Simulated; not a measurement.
The elements of this relaxed crystal are hidden behind letters.

```
lattice vectors (Å)
   0.0000    3.7936    3.7936
   3.7936    0.0000    3.7936
   3.7936    3.7936    0.0000
fractional positions
X 0.5000 0.5000 0.5000
X 0.7500 0.7500 0.7500
Z 0.1250 0.1250 0.1250
Z 0.6250 0.1250 0.1250
Z 0.1250 0.6250 0.1250
Z 0.1250 0.1250 0.6250
```

Method: DFT PBE, scalar-relativistic, plane waves, PAW. Plane waves to 420 eV, a 10×10×10 mesh through Γ for the 6-atom cell and 0.10 eV Gaussian smearing; no spin polarisation.

| Item | Value |
| --- | --- |
| Space group | Fd-3m (No. 227) |
| Conventional cell | a = 7.587 Å |
| Volume per atom | 18.20 Å³ |
| Density | 3.01 g/cm³ |
| Energy over the elements | −0.48 eV/atom |
| Gap on the 10×10×10 mesh of the 6-atom cell | 0 eV (a metal) |

Energies are uncorrected and count from the elements' standard states at the same level.

Task: X is a d-block element of period 4 and Z is a p-block element of period 3. Which elements are they?

Result: X = Sc, Z = Al, so the formula is ScAl2, here in the cubic Laves (C15) type. Density times volume gives a mean mass of 3.01 × 18.20/1.6605 = 33.0 u per atom, and this set has 33.0 u. Among the elements that the hints allow, noble gases aside, only these give it. Around Sc lie 12 Al at 3.15 Å and 4 Sc at 3.29 Å; Al is surrounded by 6 Al at 2.68 Å and 6 Sc at 3.15 Å.

A later test with randomly moved atoms came back to the same energy, though modes that don't fit the test's cell weren't probed.

Wall-clock times with 6 atoms in the input, where recorded: PBE single point (2 runs), 0.81 to 2.7 s each; PBE cell relaxation, 14 s. They ran on one thread of Intel Xeon 6975P-C (Granite Rapids). Launch command: `dft run input.yaml --threads 1 --pin off --max-ram 2560MiB --backend cpu --events-out ev --progress --plain --runs-dir out`. Each time covers all that its run computed. The hosts were shared, so the times are rough. The program was a development build.
